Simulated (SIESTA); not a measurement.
The system is TiMo.

```
CELL_PARAMETERS angstrom
1.59357 -2.36042 0.00000
1.59357 2.36042 0.00000
0.00000 0.00000 4.25072
ATOMIC_POSITIONS crystal
Mo 0.00000 0.00000 0.00000
Ti 0.50000 0.50000 0.50000
```

The cell comes from a database or a generator and needn't be the stable form of this composition.

Base run:

- Program: SIESTA 5.4.2
- Functional: PBEsol
- Potentials or basis: PseudoDojo 0.4 standard (PBEsol files)
- Basis: DZP (energy shift 0.003 Ry; two zetas on semicore shells)
- Grid cutoff: 800 Ry
- Energy shift: 0.003 Ry
- k mesh: 10 × 10 × 6
- Occupations: fermi-dirac, width 0.05 eV
- Spin: no spin polarisation

Its results: band gap on the k mesh none (metal or under the smearing width); pressure -5.2 GPa.

**Question.** The run is repeated on the same cell with these changes: functional from PBEsol to LDA; potentials or basis from PseudoDojo 0.4 standard (PBEsol files) to PseudoDojo 0.4 standard (LDA files). What comes out?

**Answer.** Band gap on the k mesh none (metal or under the smearing width); pressure -10.0 GPa.

Caveats: the basis of atomic orbitals isn't converged, which shifts pressures, moduli and gaps.

Wall-clock times with 2 atoms in the input: LDA single point, 84 s; PBEsol single point, 89 s. They ran on one thread of Intel Xeon 6975P-C (Granite Rapids). Launch command of the longer: `siesta < TiMo.fdf > TiMo.out 2>&1`. The times give a sense of scale, and aren't a controlled comparison. The hosts were shared with other jobs.
